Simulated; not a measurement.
# InGaN2: relaxation and set-up runs, part 2 of 2

The task: find the equilibrium structure of InGaN2, then run the references that a scan would need.

DFT PBEsol, scalar-relativistic, plane waves, PAW. Earlier steps stand in the parts before.

## Step 4: Changing settings: ecutwfc 51.4 Ry, xc_grid 3, mixing.algorithm broyden, mixing.beta 0.7

The input, input.yaml:

```yaml
crystal:
  lattice:
    - [3.3534119796, 0.0, 0.0]
    - [-1.6767059898, 2.9041399637, 0.0]
    - [0.0, 0.0, 5.4998239479]
  atoms:
    - { symbol: In, position: [0.0, 0.0, 0.9971089503] }
    - { symbol: Ga, position: [0.6666666667, 0.3333333333, 0.495917019] }
    - { symbol: "N", position: [0.6666666667, 0.3333333333, 0.1460134952] }
    - { symbol: "N", position: [0.0, 0.0, 0.6025595355] }
basis:
  ecutwfc: "51.4 Ry"
  xc_grid: 3
kpoints:
  mp_grid: { grid: [12, 12, 6] }
hamiltonian:
  xc: pbesol
scf:
  occupations: { method: gaussian, width: 0.01 }
  mixing: { algorithm: broyden, beta: 0.7 }
output:
  forces: true
  eigenvalues: true
  stress: true
```

Started as:

```
dft run input.yaml --threads 1 --pin off --max-ram 2048MiB --backend cpu --events-out ev --progress --plain --runs-dir out
```

The program printed, cut to the lines that bear on the results:

```text
Warning: RAYON_NUM_THREADS=1 ignored (pool sized by the plan → 1); use --threads N
[...]
Pseudopotentials: kind: paw
Pseudopotential: In, paw, valence charge 13, recommended cutoff 420 eV (normal), In.paw
Pseudopotential: Ga, paw, valence charge 13, recommended cutoff 420 eV (normal), Ga.paw
Pseudopotential: N, paw, valence charge 5, recommended cutoff 420 eV (normal), N.paw
Functional definition: PBEsol
[...]
Crystal: 4 atoms, lattice volume = 53.562 Å³
Basis set: ecut = 699.3326265218916 eV, 2249 PW (Γ), exchange–correlation on 90×90×144 points (27 copies of the dense FFT grid, shifted against one another)
Bands: 22, of which v1, the nominal top of the filled ones, is band 18 counted from 1 (17 counted from 0)
Symmetry: 6 space group operations
Space group: P3m1 (ITA 156), of the structure as read, at distance tolerance 3.8e-5 Å
k-points: 100 of 864 (time reversal used)
[...]
SCF converged after 8 iterations
Stability not checked: this state was not tested for a lower state beside it, because the mixer in use, unlike msr1, does not test its closes by its own steps (another_mixer; see scf.mixing.algorithm and scf.lower_state_search)
Free energy (F): -10026.437900 eV
[...]
E sigma→0 (E₀):  -10026.437900 eV
Fermi energy:    9.816143 eV
[...]
--- Forces (eV/Å), atoms counted from 1 ---
  atom   1  In     0.00000000     0.00000000    -0.00235503
  atom   2  Ga     0.00000000    -0.00000000    -0.00035224
  atom   3  N      0.00000000     0.00000000     0.00172436
  atom   4  N      0.00000000     0.00000000     0.00099045
[...]
--- Stress (GPa, compression-positive) ---
        0.000598       0.000000      -0.000000
        0.000000       0.000598       0.000000
       -0.000000       0.000000      -0.019336
  P = ⅓ Tr σ = -0.0060 GPa (-0.060 kbar)
--- Band table (eV; the first three rows and the last of 100) ---
[... band rows left out ...]
[...]
```

Run time: 33 s. Hardware: 1 thread of Arm Neoverse V1, shared host; peak memory 0.47 GiB.

| run | ending | energy change | pressure (GPa) | gap (eV) | force (eV/Å) | cycles | time |
| --- | --- | --- | --- | --- | --- | --- | --- |
| step 3 | converged | 0 | 0.0 | 0.31 | 0.00 | - | 93 s |
| variant | converged | -0.3 meV/atom | 0.0 | 0.31 | 0.00 | 8 | 33 s |

Changing the cutoff, numerical grids and mixing leaves the energy as it was (-0.3 meV/atom).

## Step 5: The zero of the map

The input, input.yaml:

```yaml
crystal:
  lattice:
    - [3.3534119796, 0.0, 0.0]
    - [-1.6767059898, 2.9041399637, 0.0]
    - [0.0, 0.0, 5.4998239479]
  atoms:
    - { symbol: In, position: [0.0, 0.0, 0.9971089503] }
    - { symbol: Ga, position: [0.6666666667, 0.3333333333, 0.495917019] }
    - { symbol: "N", position: [0.6666666667, 0.3333333333, 0.1460134952] }
    - { symbol: "N", position: [0.0, 0.0, 0.6025595355] }
basis:
  ecutwfc: 520.0
kpoints:
  mp_grid: { grid: [12, 12, 6] }
hamiltonian:
  xc: pbesol
scf:
  occupations: { method: gaussian, width: 0.03 }
output:
  forces: true
  stress: true
  eigenvalues: true
```

Started as:

```
dft run input.yaml --threads 1 --pin off --max-ram 2048MiB --backend cpu --events-out ev --progress --plain --runs-dir out
```

The program printed, cut to the lines that bear on the results:

```text
Warning: RAYON_NUM_THREADS=1 ignored (pool sized by the plan → 1); use --threads N
[...]
[... 5 set-up lines as earlier in the session ...]
[...]
Crystal: 4 atoms, lattice volume = 53.562 Å³
Basis set: ecut = 520 eV, 1449 PW (Γ), exchange–correlation on 50×50×90 points (8 copies of the dense FFT grid, shifted against one another)
Bands: 22, of which v1, the nominal top of the filled ones, is band 18 counted from 1 (17 counted from 0)
[... 2 set-up lines as earlier in the session ...]
k-points: 100 of 864 (time reversal used)
[...]
SCF iter   1: F=—  HF=-10026.464832 eV  |F-HF|=—  |Δ(HF+E_count)|=         —  Δρ=1.36e-2  dr2=1.06e-1  ethr=1.77e-3  ⟨swp⟩=5.9  Hψ=9885  notcnv=0
[...]
SCF iter   7: F=-10026.436568 eV  HF=-10026.436568 eV  |F-HF|=1.09e-8  |Δ(HF+E_count)|=   4.33e-7  Δρ=8.69e-6  dr2=4.36e-8  ethr=2.78e-10  ⟨swp⟩=6.0  Hψ=10486  notcnv=0
[...]
SCF converged after 7 iterations
Free energy (F): -10026.436568 eV
[...]
E sigma→0 (E₀):  -10026.436568 eV
Fermi energy:    9.817130 eV
[...]
--- Forces (eV/Å), atoms counted from 1 ---
  atom   1  In     0.00000000     0.00000000    -0.00234061
  atom   2  Ga     0.00000000    -0.00000000    -0.00018286
  atom   3  N      0.00000000     0.00000000     0.00139053
  atom   4  N     -0.00000000     0.00000000     0.00111940
[...]
--- Stress (GPa, compression-positive) ---
        0.003014       0.000000      -0.000000
        0.000000       0.003014       0.000000
       -0.000000       0.000000      -0.014915
  P = ⅓ Tr σ = -0.0030 GPa (-0.030 kbar)
--- Band table (eV; the first three rows and the last of 100) ---
[... band rows left out ...]
[...]
```

It took 18 s on 1 thread of Arm Neoverse V1, shared host; peak memory 0.45 GiB.

## Step 6: Zone-centre phonons by finite displacements

input.yaml, as its differences from that of step 5:

```diff
@@ -19,4 +19,8 @@
 output:
-  forces: true
-  stress: true
   eigenvalues: true
+phonons:
+  method: fd
+  supercell: [1, 1, 1]
+  amplitude: 0.02
+  eigenvectors: true
+  dielectric: false
```

Started as:

```
dft run input.yaml --threads 1 --pin off --max-ram 2048MiB --backend cpu --events-out ev --progress --plain --runs-dir out
```

The program printed, cut to the lines that bear on the results:

```text
Warning: RAYON_NUM_THREADS=1 ignored (pool sized by the plan → 1); use --threads N
[...]
[... 5 set-up lines as earlier in the session ...]
[...]
Crystal: 4 atoms, lattice volume = 53.562 Å³
Basis set: ecut = 520 eV, 1449 PW (Γ), exchange–correlation on 50×50×90 points (8 copies of the dense FFT grid, shifted against one another)
Bands: 22, of which v1, the nominal top of the filled ones, is band 18 counted from 1 (17 counted from 0)
[... 1 set-up line as earlier in the session ...]
k-points: 100 of 864 (time reversal used)
[...]
  atom   1  In     0.00000000     0.00000000    -0.00231580
  atom   2  Ga     0.00000000    -0.00000000    -0.00017011
  atom   3  N     -0.00000000     0.00000000     0.00139356
  atom   4  N      0.00000000     0.00000000     0.00109245
[...]
--- Band table (eV; the first three rows and the last of 100) ---
[... band rows left out ...]
[...]
--- Phonons: 8 displaced members + reference (amplitude 0.02 Å, Σ member SCF iterations 56) ---
  symmetry images taken by strict's conditions (phonons.symmetry_images: auto; settled by no image being taken that strict refuses)
  ASR residual: 4.732e-4 → 0.000e0 eV/Å²; symmetrization residual: 2.234e-4 eV/Å²
  largest component of a force at the reference: 2.3e-3 eV/Å
  ASR residual per site (eV/Å²): 2.39e-4 1.30e-4 7.66e-5 4.73e-4
  Γ frequencies (cm⁻¹): 0.00 0.00 0.00 104.95 104.95 274.69 442.61 442.61 494.83 528.79 528.79 646.66
  density of states and harmonic sums: on the 21×21×11 q-mesh, interpolated from the force constants of a 1×1×1 supercell (no non-analytic term)
  largest difference from the sums on the solved wave vectors: F 3.76e-1 eV, S 6.34e-4 and C_V 2.58e-4 eV/K
[...]
```

It took 5.3 min on 1 thread of Arm Neoverse V1, shared host; peak memory 0.69 GiB.

Wavenumbers in cm⁻¹, from the file of eigenvectors (i: imaginary; no LO–TO term): 1: 0, 2: 0, 3: 0, 4: 105, 5: 105, 6: 275, 7: 443, 8: 443, 9: 495, 10: 529, 11: 529, 12: 647. Three modes near zero are the rigid translations.

## Step 7: Summary of results

What follows sums up all 2 parts. Changes of volume or cell count from the first structure of part 1.

| quantity | value |
| --- | --- |
| relaxed cell | a = 3.353 Å, b = 3.353 Å, c = 5.500 Å, α = 90.00°, β = 90.00°, γ = 120.00° |
| space group (0.01 Å) | P3m1 (No. 156) |
| volume | 13.39 Å³/atom |
| modes | 12 from 0 to 647 cm⁻¹ |
| gap on the mesh | 0.31 eV |
| step 4, run with ecutwfc 51.4 Ry, xc_grid 3, mixing.algorithm broyden, mixing.beta 0.7 (against step 3) | -0.3 meV/atom |

What this shows: The cell shrank by 3.6 % in volume on relaxing. No mode of this cell is imaginary beyond 10 cm⁻¹; other wave vectors were not probed.

The gaps are Kohn-Sham values of a semilocal functional, not quasiparticle or optical gaps. Such gaps usually fall short of the measured ones.
